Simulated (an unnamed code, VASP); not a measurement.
This is a calculation of MgO2 for the unnamed code.

File input.yaml:

```yaml
crystal:
  lattice:
    - [1.5720015991, 0.9075955464, 3.42265317]
    - [-1.5720015991, 0.9075955464, 3.42265317]
    - [0.0, -1.8151910928, 3.42265317]
  atoms:
    - { symbol: Mg, position: [0.0, 0.0, 0.0] }
    - { symbol: O, position: [0.571214, 0.571214, 0.571214] }
    - { symbol: O, position: [0.428786, 0.428786, 0.428786] }
hamiltonian:
  xc: pbesol
  pseudopotentials: { kind: paw }
kpoints:
  mp_grid: { grid: [10, 10, 10] }
scf:
  occupations: { method: fermi_dirac, width: 0.05 }
output:
  forces: true
  stress: true
  eigenvalues: true
```

Potentials or basis: unnamed-code PAW.

Command:

```bash
$ dft run input.yaml --threads 1 --pin off --max-ram 3584MiB --backend cpu --events-out ev --progress --plain --runs-dir out
```

Task: Translate it to VASP 6.6.1. Potentials there: VASP PAW PBE potentials, release 64 (Mg, O).

Result: As run (the cutoff follows the program's own potentials):

File INCAR:

```
PREC     = Accurate       # precision mode
ENCUT    = 520            # plane-wave cutoff, eV
EDIFF    = 1E-7           # SCF threshold, eV
ISMEAR   = -1             # smearing method
SIGMA    = 0.05           # smearing width, eV
LREAL    = F              # projectors in reciprocal space
LASPH    = T              # aspherical terms in the spheres
NELM     = 100            # most SCF steps
ALGO     = Normal         # electronic algorithm
ISIF     = 2              # what is computed and relaxed
LWAVE    = F              # write WAVECAR
LCHARG   = F              # write CHGCAR
GGA      = PS             # functional
NBANDS   = 14             # bands
```

The input KPOINTS:

```
regular mesh
0
Gamma
  10 10 10
```

POSCAR

```
MgO2
1.0
    1.5720015991      0.9075955464      3.4226531700
   -1.5720015991      0.9075955464      3.4226531700
    0.0000000000     -1.8151910928      3.4226531700
Mg O
1 2
Direct
    0.0000000000      0.0000000000      0.0000000000
    0.5712140000      0.5712140000      0.5712140000
    0.4287860000      0.4287860000      0.4287860000
```

Potentials or basis: VASP PAW PBE potentials, release 64 (Mg, O).

Run with:

```console
$ cat potpaw_PBE.64/Mg/POTCAR potpaw_PBE.64/O/POTCAR > POTCAR
$ mpirun -np 1 vasp_std > vasp.out
```

Both were run:

|  | VASP | unnamed code | unnamed code less VASP |
| --- | --- | --- | --- |
| gap on the k mesh at the Fermi level (eV) | 2.59 | 2.62 | +0.030 |
| least direct gap on the mesh (eV) | 2.59 | 2.62 | +0.030 |
| pressure (GPa) | 3.6 | 3.6 | +0.06 |
| largest component of the traceless stress (GPa) | 2.59 | 1.33 | -1.265 |
| rms of the force components (eV/Å) | 0.097 | 0.003 | -0.0939 |

Atom by atom the forces differ by 0.099 eV/Å (rms over components). The two sets of potentials don't hold the same shells in valence.

Caveats: the PAW data sets were made with another functional, which shifts forces and pressure a little (VASP); the pressure holds a Pulay correction of +0.9 GPa for the finite cutoff (unnamed code); the PAW data sets come from PBE, with cores solved anew for the run's functional, which leaves a small shift of forces and pressure (unnamed code). A k mesh can miss the band edges.

Cost of the runs:

- unnamed code: 1.9 s of wall time on 1 thread of an Intel Xeon at 2.3 GHz, started by `dft run input.yaml --threads 1 --pin off --max-ram 3584MiB --backend cpu --events-out ev --progress --plain --runs-dir out`.

Each run was timed once on a shared host, so it is rough. A time includes anything else that the run computed. The unnamed code was a development build. These times show the scale of the cost.
